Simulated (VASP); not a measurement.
**TaSe2 under changes of volume**

One of the cells (23.918 Å³/atom); the others are scaled copies at fixed shape and fractional positions:

```xyz
3
Lattice="1.7474 1.0089 6.7839 -1.7474 1.0089 6.7839 0.0000 -2.0177 6.7839" Properties=species:S:1:pos:R:3 pbc="T T T"
Ta    0.0000    0.0000   20.3504
Se    0.0000    0.0000   11.8889
Se    0.0000    0.0000   15.2412
```

Measurements of this composition are mostly on another form, of space group No. 194.

* Program: VASP 6.6.1
* Functional: PBE
* Potentials or basis: VASP PAW PBE potentials, release 64 (Ta_pv, Se)
* Cutoff: 520 eV
* k mesh: 9 × 9 × 9
* Occupations: fermi-dirac, width 0.05 eV
* Spin: no spin polarisation

| volume (Å³/atom) | energy over the lowest point (meV/atom) | pressure (GPa) | largest force (eV/Å) |
| --- | --- | --- | --- |
| 22.043 | ? | ? | ? |
| 22.512 | 18.78 | 5.7 | 0.776 |
| 22.981 | 5.85 | 3.2 | 0.455 |
| 23.918 | 0.00 | -1.0 | 0.126 |
| 24.387 | 5.77 | -2.8 | 0.381 |
| 24.856 | 16.58 | -4.5 | 0.618 |

Q: What does the run at 22.043 Å³/atom give?

A: Energy over the lowest point 39.38 meV/atom; pressure 8.5 GPa; largest force 1.121 eV/Å.

Worked out: A Birch-Murnaghan fit of order 3 (a polynomial in V^(-2/3)) to the other rows has its minimum at 23.67 Å³/atom with B0 = V·E''(V) = 102 GPa and B' = 4.3 at fixed shape and positions, which overstates the stiffness. It gives 39.38 meV/atom at 22.043 Å³/atom, against the run's 39.38, and -dE/dV = 8.4 GPa, against 8.5.

Energies are extrapolated to zero smearing.

Caveats: forces of over 1 eV/Å show positions far from the minimum, so gaps and moduli don't describe the material at rest (some runs).

Run times: 6 timed runs behind this (PBE equation of state; inputs of 3 atoms) needed 3.6 to 5.9 min of wall time each (median 5.1 min), on one MPI rank of Intel Xeon 6975P-C (Granite Rapids). Launch command: `mpirun -np 1 vasp_std > vasp.out`. The hosts were shared with other jobs, which can slow a run.
